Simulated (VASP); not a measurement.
# TlBiS2 (R-3m) in VASP: single point with PBE

Aim: the single point of TlBiS2 with PBE.

Program: VASP 6.6.1. These are calculated values, not measurements. Logs are shortened: lines on timing, memory, paths and dates and some standing lists are left out, and cuts for length are marked.

### 1 The crystal as given

It takes space group R-3m (No. 166, trigonal). Conventional cell: a = 4.157 Å, b = 4.157 Å, c = 22.341 Å, α = 90.00°, β = 90.00°, γ = 120.00°. Tl (site symmetry -3m) is surrounded by 6 S at 3.23 Å. Around Bi (site symmetry -3m) lie 6 S at 2.87 Å. S (site symmetry 3m) is surrounded by 3 Bi at 2.87 Å and 3 Tl at 3.23 Å.

### 2 Single point, PBE

INCAR reads:

```
ALGO     = Fast           # electronic algorithm
EDIFF    = 1E-7           # SCF threshold, eV
ENCUT    = 520            # plane-wave cutoff, eV
GGA      = PE             # functional
ISIF     = 2              # what is computed and relaxed
ISMEAR   = 0              # smearing method
LASPH    = True           # aspherical terms in the spheres
LCHARG   = True           # write CHGCAR
LELF     = True           # ELF
LREAL    = False          # projectors in reciprocal space
LVHAR    = True         
LWAVE    = False          # write WAVECAR
NBANDS   = 28             # bands
NELM     = 100            # most SCF steps
PREC     = Accurate       # precision mode
SIGMA    = 0.02           # smearing width, eV
```

KPOINTS reads:

```
k-points
0
Gamma
  12 12 12
```

POSCAR reads:

```
TlBiS2
1.0
    2.0783329673      1.1999260981      7.4471326097
   -2.0783329673      1.1999260981      7.4471326097
    0.0000000000     -2.3998521963      7.4471326097
Tl Bi S
1 1 2
Direct
    0.5000000000      0.5000000000      0.5000000000
    0.0000000000      0.0000000000      0.0000000000
    0.2631764242      0.2631764242      0.2631764242
    0.7368235758      0.7368235758      0.7368235758
```

Potentials or basis: VASP PAW PBE potentials, release 64 (Tl_d, Bi_d, S).

The run is started by

```
> cat potpaw_PBE.64/Tl_d/POTCAR potpaw_PBE.64/Bi_d/POTCAR potpaw_PBE.64/S/POTCAR > POTCAR
> mpirun -np 1 vasp_std > vasp.out
```

OUTCAR:

```text
EDIFF = 1E-7
   ENCUT = 520
   GGA = PE
   ISIF = 2
   ISMEAR = 0
   LASPH = True
   LREAL = False
   NELM = 100
   PREC = Accurate

 ion  position               nearest neighbor table
   1  0.500  0.500  0.500-   3 3.23   3 3.23   4 3.23   4 3.23   3 3.23   4 3.23
   2  0.000  0.000  0.000-   4 2.87   4 2.87   3 2.87   3 2.87   4 2.87   3 2.87
   3  0.263  0.263  0.263-   2 2.87   2 2.87   2 2.87   1 3.23   1 3.23   1 3.23
   4  0.737  0.737  0.737-   2 2.87   2 2.87   2 2.87   1 3.23   1 3.23   1 3.23

  LATTYP: Found a trigonal (rhomboedric) cell.
 ALAT       =     7.8242619250
 COS(alpha) =     0.8588849000

  Lattice vectors:

 A1 = (   2.0783329673,   1.1999260981,   7.4471326097)
 A2 = (  -2.0783329673,   1.1999260981,   7.4471326097)
 A3 = (   0.0000000000,  -2.3998521963,   7.4471326097)

Analysis of symmetry for initial positions (statically):
=====================================================================
 Subroutine PRICEL returns:
 Original cell was already a primitive cell.

 Routine SETGRP: Setting up the symmetry group for a
 trigonal (rhombohedral) supercell.

 Subroutine GETGRP returns: Found 12 space group operations
 (whereof 12 operations were pure point group operations)
 out of a pool of 12 trial point group operations.

The static configuration has the point symmetry D_3d.

Analysis of symmetry for dynamics (positions and initial velocities):
=====================================================================
 Subroutine PRICEL returns:
 Original cell was already a primitive cell.

 Routine SETGRP: Setting up the symmetry group for a
 trigonal (rhombohedral) supercell.

 Subroutine GETGRP returns: Found 12 space group operations
 (whereof 12 operations were pure point group operations)
 out of a pool of 12 trial point group operations.

The dynamic configuration has the point symmetry D_3d.

 Subroutine INISYM returns: Found 12 space group operations
 (whereof 12 operations are pure point group operations),
 and found     1 'primitive' translations

----------------------------------------------------------------------------------------

                                     Primitive cell

  volume of cell :     111.4320

  direct lattice vectors                    reciprocal lattice vectors
     2.078332967  1.199926098  7.447132610     0.240577428  0.138897443  0.044759957
    -2.078332967  1.199926098  7.447132610    -0.240577428  0.138897443  0.044759957
     0.000000000 -2.399852196  7.447132610     0.000000000 -0.277794886  0.044759957

  length of vectors
     7.824261925  7.824261925  7.824261925     0.281377775  0.281377775  0.281377775

  position of ions in fractional coordinates (direct lattice)
     0.500000000  0.500000000  0.500000000
     0.000000000  0.000000000  0.000000000
     0.263176424  0.263176424  0.263176424
     0.736823576  0.736823576  0.736823576

  ion indices of the primitive-cell ions
   primitive index   ion index
                 1           1
                 2           2
                 3           3
                 4           4

----------------------------------------------------------------------------------------

 KPOINTS: k-points

Automatic generation of k-mesh.
 Grid dimensions read from file:
 generate k-points for:   12   12   12

 Generating k-lattice:

  Cartesian coordinates                     Fractional coordinates (reciprocal lattice)
     0.020048119  0.011574787  0.003729996     0.083333333  0.000000000 -0.000000000
    -0.020048119  0.011574787  0.003729996     0.000000000  0.083333333 -0.000000000
     0.000000000 -0.023149574  0.003729996     0.000000000  0.000000000  0.083333333

  Length of vectors
     0.023448148  0.023448148  0.023448148

  Shift w.r.t. Gamma in fractional coordinates (k-lattice)
     0.000000000  0.000000000  0.000000000

 Subroutine IBZKPT returns following result:
 ===========================================

 Found    189 irreducible k-points:

 Following reciprocal coordinates:
            Coordinates               Weight
  0.000000  0.000000  0.000000      1.000000
  0.083333  0.000000  0.000000      6.000000
  0.166667  0.000000  0.000000      6.000000
  0.250000  0.000000  0.000000      6.000000
  0.333333  0.000000  0.000000      6.000000
  0.416667  0.000000  0.000000      6.000000
[... 16 lines left out ...]
  0.500000  0.166667 -0.000000     12.000000
 -0.416667  0.166667 -0.000000     12.000000
 [... further k-points ...]
   k-points           NKPTS =    189   k-points in BZ     NKDIM =    189   number of bands    NBANDS=     28
   number of dos      NEDOS =    301   number of ions     NIONS =      4
   total plane-waves  NPLWV = 216000
   dimension x,y,z NGX =    60 NGY =   60 NGZ =   60
   dimension x,y,z NGXF=   120 NGYF=  120 NGZF=  120
   ions per type =               1   1   2
   NGX,Y,Z   is equivalent  to a cutoff of  12.75, 12.75, 12.75 a.u.
   NGXF,Y,Z  is equivalent  to a cutoff of  25.50, 25.50, 25.50 a.u.
 SYSTEM =  unknown system
   PREC   = accura    normal or accurate (medium, high low for compatibility)
   ISTART =      0    job   : 0-new  1-cont  2-samecut
   ICHARG =      2    charge: 1-file 2-atom 10-const
   ISPIN  =      1    spin polarized calculation?
   LNONCOLLINEAR =      F non collinear calculations
   LSORBIT =      F    spin-orbit coupling
   LASPH  =      T    aspherical Exc in radial PAW
   ENCUT  =  520.0 eV  38.22 Ry    6.18 a.u.  14.55 14.55 14.55*2*pi/ulx,y,z
   NELM   =    100;   NELMIN=  2; NELMDL= -5     # of ELM steps
   EDIFF  = 0.1E-06   stopping-criterion for ELM
   LREAL  =      F    real-space projection
   EDIFFG = 0.1E-05   stopping-criterion for IOM
   NSW    =      0    number of steps for IOM
   IBRION =     -1    ionic relax: 0-MD 1-quasi-New 2-CG
   NFREE  =      0    steps in history (QN), initial steepest desc. (CG)
   ISIF   =      2    stress and relaxation
   ISYM   =      2    0-nonsym 1-usesym 2-fastsym
   POTIM  = 0.5000    time-step for ionic-motion
   TEBEG  =    0.0;   TEEND  =   0.0 temperature during run
   PSTRESS=    0.0 pullay stress
   NELECT =      40.0000    total number of electrons
   NUPDOWN=      -1.0000    fix difference up-down
   EMIN   =  10.00;   EMAX   =-10.00  energy-range for DOS
   EFERMI =   0.00;   METHOD = LEGACY
   ISMEAR =     0;   SIGMA  =   0.02  broadening in eV -4-tet -1-fermi 0-gaus
   EFERMI_NEDOS =   21; number of points for ismear=-14 and -15
   IALGO  =     68    algorithm
   IMIX   =      4    mixing-type and parameters
     AMIX     =   0.40;   BMIX     =  1.00
     AMIX_MAG =   1.60;   BMIX_MAG =  1.00
  volume/ion in A,a.u.               =      27.86       188.00
  Fermi-wavevector in a.u.,A,eV,Ry     =   1.163478  2.198655 18.417949  1.353681
  Thomas-Fermi vector in A             =   2.300027
   LORBIT       =      0    0 simple, 1 ext, 2 COOP (PROOUT), +10 PAW based schemes
   GGA     = PE    functional components
   LHFCALC =     F    Hartree Fock is set to
   AEXX    =    0.0000 exact exchange contribution
   IVDW    =     0    specifies the selected vdW correction
   LEPSILON=     F    determine dielectric tensor
   LRPA    =     F    only Hartree local field effects (RPA)
 non-spin polarized calculation
 RMM-DIIS sequential band-by-band and
 Gauss-broadening in eV      SIGMA  =   0.02
  energy-cutoff  :      520.00
  volume of cell :      111.43
 maximum number of plane-waves:      3036
 NGX is ok and might be reduce to    60
   NGX = 29   NGY = 29   NGZ = 29

 number of electron      40.0000000 magnetization

 Free energy of the ion-electron system (eV)
  ---------------------------------------------------
  ext. energy  EPLUGINS =         0.00000000
  ---------------------------------------------------
  free energy    TOTEN  =       -16.04095110 eV

  energy without entropy =      -16.04095110  energy(sigma->0) =      -16.04095110

 E-fermi :   4.9283     XC(G=0):  -9.3305

 val. band max:        4.7868631520   @ k =   0.0000   0.0000   0.0000
 cond. band min:       5.2954148788   @ k =   0.0000   0.0000   0.0000
 fundamental gap:      0.5085517268
 Fermi energy:         4.9283229607

 k-point     1 :       0.0000    0.0000    0.0000
  band No.  band energies     occupation
      1     -18.2060      2.00000
      2     -18.1885      2.00000
      3     -18.1885      2.00000
      4     -18.1842      2.00000
      5     -18.1842      2.00000
      6      -8.9833      2.00000
[... 20 lines left out ...]
     27      11.7220      0.00000
     28      12.0365      0.00000

 k-point     2 :       0.0833    0.0000    0.0000
  band No.  band energies     occupation
      1     -18.2051      2.00000
      2     -18.1889      2.00000
      3     -18.1867      2.00000
      4     -18.1853      2.00000
      5     -18.1844      2.00000
      6      -8.9222      2.00000
[... 20 lines left out ...]
     27      11.5655      0.00000
     28      12.0288      0.00000

 k-point     3 :       0.1667    0.0000    0.0000
  band No.  band energies     occupation
      1     -18.2031      2.00000
      2     -18.1909      2.00000
      3     -18.1872      2.00000
      4     -18.1851      2.00000
      5     -18.1820      2.00000
      6      -8.7422      2.00000
[... 20 lines left out ...]
     27      11.0217      0.00000
     28      12.2415      0.00000

 k-point     4 :       0.2500    0.0000    0.0000
  band No.  band energies     occupation
      1     -18.2024      2.00000
      2     -18.1945      2.00000
      3     -18.1869      2.00000
      4     -18.1860      2.00000
      5     -18.1754      2.00000
      6      -8.4539      2.00000
[... 20 lines left out ...]
     27      10.6570      0.00000
     28      12.5822      0.00000

 k-point     5 :       0.3333    0.0000    0.0000
  band No.  band energies     occupation
      1     -18.2051      2.00000
      2     -18.1968      2.00000
      3     -18.1869      2.00000
      4     -18.1847      2.00000
      5     -18.1689      2.00000
      6      -8.0809      2.00000
[... 20 lines left out ...]
     27      10.4428      0.00000
     28      12.4377      0.00000

 k-point     6 :       0.4167    0.0000    0.0000
  band No.  band energies     occupation
      1     -18.2084      2.00000
      2     -18.1978      2.00000
      3     -18.1876      2.00000
      4     -18.1823      2.00000
      5     -18.1641      2.00000
      6      -7.6713      2.00000
[... 463 lines left out ...]
      5     -18.1729      2.00000
      6      -8.2813      2.00000
[... 20 lines left out ...]
     27      11.3634      0.00000
     28      11.8285      0.00000

 k-point    22 :       0.4167    0.1667    0.0000
  band No.  band energies     occupation
      1     -18.2011      2.00000
      2     -18.1960      2.00000
      3     -18.1891      2.00000
      4     -18.1860      2.00000
      5     -18.1691      2.00000
      6      -7.9256      2.00000
[... 20 lines left out ...]
     27      11.2529      0.00000
     28      12.2300      0.00000

 k-point    23 :       0.5000    0.1667   -0.0000
  band No.  band energies     occupation
      1     -18.2038      2.00000
      2     -18.1951      2.00000
      3     -18.1904      2.00000
      4     -18.1829      2.00000
      5     -18.1672      2.00000
      6      -7.5463      2.00000
[... 20 lines left out ...]
     27      11.1297      0.00000
     28      12.7663      0.00000

 k-point    24 :      -0.4167    0.1667   -0.0000
  band No.  band energies     occupation
      1     -18.2048      2.00000
      2     -18.1950      2.00000
      3     -18.1909      2.00000
      4     -18.1813      2.00000
      5     -18.1668      2.00000
      6      -7.2582      2.00000
[... 20 lines left out ...]
     27      11.0974      0.00000
     28      13.3814      0.00000

 [... further k-points ...]

------------------------ aborting loop because EDIFF is reached ----------------------------------------

  FORCE on cell =-STRESS in cart. coord.  units (eV):
  Direction    XX          YY          ZZ          XY          YZ          ZX
  --------------------------------------------------------------------------------------
  -------------------------------------------------------------------------------------
  Total       -0.0433723     -0.0433723     -0.0412387     -0.0000000      0.0000000      0.0000000
  in kB       -0.6236096     -0.6236096     -0.5929330     -0.0000000      0.0000000      0.0000000
  external PRESSURE =      -0.6133840 kB  Pullay stress =       0.0000000 kB

 VOLUME and BASIS-vectors are now :
 -----------------------------------------------------------------------------
  energy-cutoff  :      520.00
  volume of cell :      111.43
      direct lattice vectors                 reciprocal lattice vectors
     2.078332967  1.199926098  7.447132610     0.240577428  0.138897443  0.044759957
    -2.078332967  1.199926098  7.447132610    -0.240577428  0.138897443  0.044759957
     0.000000000 -2.399852196  7.447132610     0.000000000 -0.277794886  0.044759957

 POSITION                                       TOTAL-FORCE (eV/Angst)
 -----------------------------------------------------------------------------------
      0.00000     -0.00000     11.17070         0.000000     -0.000000      0.000000
      0.00000      0.00000      0.00000         0.000000      0.000000      0.000000
      0.00000     -0.00000      5.87973         0.000000      0.000000     -0.000170
      0.00000     -0.00000     16.46167         0.000000     -0.000000      0.000170
 -----------------------------------------------------------------------------------
    total drift:                                0.000000      0.000000      0.000000

  FREE ENERGIE OF THE ION-ELECTRON SYSTEM (eV)
  ---------------------------------------------------
  free  energy   TOTEN  =       -16.0409511018 eV

  energy  without entropy=      -16.0409511018  energy(sigma->0) =      -16.04095110
```

Run time: 27 min. Hardware: 1 thread of AMD EPYC 9R45 (Zen 5), shared host; peak memory 0.89 GiB.

Results:

- Free energy: -16.0410 eV
- Pressure: -0.1 GPa
- Band gap on the k mesh: 0.51 eV, direct

Caveat: spin-orbit coupling is left out, which as a rule narrows the gap of such compounds by several tenths of an eV. A k mesh can miss the band edges.
